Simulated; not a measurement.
## TiSi: the effect of functional

TiSi:

```xyz
2
Lattice="3.8241 0.0000 0.0000 0.0000 1.8187 2.1537 0.0000 -1.8187 2.1537" Properties=species:S:1:pos:R:3 pbc="T T T"
Ti    0.0000    0.0000    0.1931
Si    1.9121    0.0000    2.3977
```

The cell comes from a database or a generator and needn't be the stable form of this composition.

The cell isn't the ideal one: volume scaled by 1.02.

Alike in all runs:

| Property | Result |
| --- | --- |
| Program | unnamed code |
| Task | single point |
| Potentials or basis | built-in PAW |
| k mesh | 7 × 10 × 10 |
| Occupations | fermi-dirac, width 0.05 eV |
| Spin | no spin polarisation |

```csv
functional,cutoff,pressure (GPa),largest force (eV/Å)
LDA,420 eV (not typed: the program's choice for these potentials),-10.3,0.03
PBEsol,420 eV (not typed: the program's choice for these potentials),?,?
r2SCAN,500 eV (not typed: the program's choice for these potentials),-4.5,0.04
```

**Question.** What does the run with functional PBEsol give?

**Answer.** Pressure -6.9 GPa; largest force 0.04 eV/Å.

Caveats: the PAW data sets come from PBE, with cores solved anew for the run's functional, which leaves a small shift of forces and pressure.

Runs at the PBE level aren't shown here.

Wall times with 2 atoms in the input: PBEsol single point, 5.5 s; LDA single point, 5.6 s; r2SCAN single point, 18 s. They ran on 2 threads of Intel Xeon at 2.5 GHz (Skylake/Cascade Lake). Each time covers all that its run computed. The hosts were shared, so the times are rough. The program was a development build.
